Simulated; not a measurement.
## One relaxed cell of SnF2 at several levels

A database entry relaxed whole under r2SCAN at zero pressure (C2/c, No. 15):

```
CELL_PARAMETERS angstrom
6.64141 -2.45159 -0.01706
6.64141 2.45159 -0.01706
-4.56344 0.00000 13.00349
ATOMIC_POSITIONS crystal
Sn 0.88299 0.86165 0.05862
Sn 0.13835 0.11701 0.44138
Sn 0.11701 0.13835 0.94138
Sn 0.86165 0.88299 0.55862
Sn 0.64525 0.58968 0.18577
Sn 0.41032 0.35475 0.31423
Sn 0.35475 0.41032 0.81423
Sn 0.58968 0.64525 0.68577
F 0.16897 0.60157 0.18058
F 0.39843 0.83103 0.31942
F 0.83103 0.39843 0.81942
F 0.60157 0.16897 0.68058
F 0.02003 0.50286 0.30698
F 0.49714 0.97997 0.19302
F 0.97997 0.49714 0.69302
F 0.50286 0.02003 0.80698
F 0.83747 0.51875 0.04192
F 0.48125 0.16253 0.45808
F 0.16253 0.48125 0.95808
F 0.51875 0.83747 0.54192
F 0.15344 0.79039 0.41820
F 0.20961 0.84656 0.08180
F 0.84656 0.20961 0.58180
F 0.79039 0.15344 0.91820
```

Its volume is 17.63 Å³ an atom, -0.8 % against the entry's 17.76, a cell as deposited in COD (1979).

Single points on this cell with plane-wave PAW DFT (r2SCAN 500 eV, hybrids 420 eV; fermi-dirac occupations of width 0.020 eV; no moments): r2SCAN on a 4×4×2 Γ-centred mesh; r2SCAN with spin-orbit coupling on a 2×2×2 Γ-centred mesh; HSE06 on a 2×2×2 Γ-centred mesh; PBE0 on a 2×2×2 Γ-centred mesh.

Q: What does each level give for gap and charges?

A: The runs give:

```
                          level  gap (eV), or kind  pressure (GPa)  Bader charge of Sn (e)  Bader charge of F (e)
                         r2SCAN               3.40             0.0                   +1.60                  -0.80
r2SCAN with spin-orbit coupling               3.38             0.0                   +1.60                  -0.80
                          HSE06               3.94             1.1                   +1.63                  -0.81
                           PBE0               4.65             1.0                   +1.63                  -0.81
```

Under r2SCAN the gap is 3.40 eV, over mesh and band path. HSE06 moves it by +0.54 eV and PBE0 by +1.25 eV; PBE0 keeps its exact exchange at long range, which widens the gap over HSE06's by 0.70 eV on their common mesh. Spin-orbit coupling moves the r2SCAN gap by -0.02 eV.

Caveats: the relaxation kept the start's symmetry; HSE06 is read on its mesh and at the zone's corners, PBE0 on its mesh alone; hybrid pressures are good to a few tenths of a GPa; pressure is positive in compression.

Cost: 5 timed runs behind this (inputs of 24 atoms) needed 65 s to 6.6 min of wall time each (median 92 s), on 6 threads of Intel Xeon 6975P-C (Granite Rapids). Launch command: `dft run input.yaml --threads 6 --pin off --max-ram 14336MiB --backend cpu --events-out ev --progress --plain --runs-dir out`. The hosts were shared, and the program was a development build.
